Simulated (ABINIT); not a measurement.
A run of ABINIT 10.8.3 (patched build) is set up as follows.

The input run.abi:

```
ndtset 7
getwfk -1
scalecart1 3*0.9795861087
scalecart2 3*0.9864848297
scalecart3 3*0.9932883884
scalecart4 3*1.0000000000
scalecart5 3*1.0066227096
scalecart6 3*1.0131594038
scalecart7 3*1.0196128224

pp_dirpath "./"
pseudos "Ta.GGA_PBE-JTH.xml, F.GGA_PBE-JTH.xml"

acell 3*1.0
rprim
     7.3721995574     0.0000000000     0.0000000000
     0.0000000000     7.3721995574     0.0000000000
     0.0000000000     0.0000000000     7.3721995574
ntypat 2
znucl 73 9
natom 4
typat 1 2 2 2
xred
     0.0000000000     0.0000000000     0.0000000000
     0.0000000000     0.0000000000     0.5000000000
     0.0000000000     0.5000000000     0.0000000000
     0.5000000000     0.0000000000     0.0000000000

ecut 625.861884 eV
pawecutdg 45.0
pawxcdev 0
pawovlp 30

kptopt 1
ngkpt 7 7 7
nshiftk 1
shiftk 0.0 0.0 0.0

ixc -116133

nband 21
occopt 3
tsmear 0.05 eV

nstep 100
tolvrs 1.0e-9

iomode 3
prtwf 1
prtden 0
prteig 0
prtebands 0
enunit 1
```

Potentials or basis: JTH PAW PBE v2.0.

Launch:

```sh
$ abinit run.abi > log 2>&1
```

What does it give for the equilibrium volume?

16.90 Å³/atom (rough: see the caveat).

What does it give for the bulk modulus?

119 GPa (rough).

Energy against volume, from the lowest point:
```
volume (Å³/atom)  energy (meV/atom)
          13.953             236.56
          14.250             176.75
          14.547             126.01
          14.843              83.79
          15.140              49.25
          15.437              21.53
          15.734               0.00
```

Caveat: pressures at fixed basis lie under the slope of the energies; the minimum lies near or beyond the end of the volumes run; the PAW data sets were made with another functional, which shifts forces and pressure a little; the atomic spheres overlap. Spin-orbit coupling is left out, which matters for the levels of Ta.

Run time: the PBEsol equation of state behind this (4 atoms in its input) took 4.3 min of wall time on one thread of Arm Neoverse V2. The host was shared with other jobs.
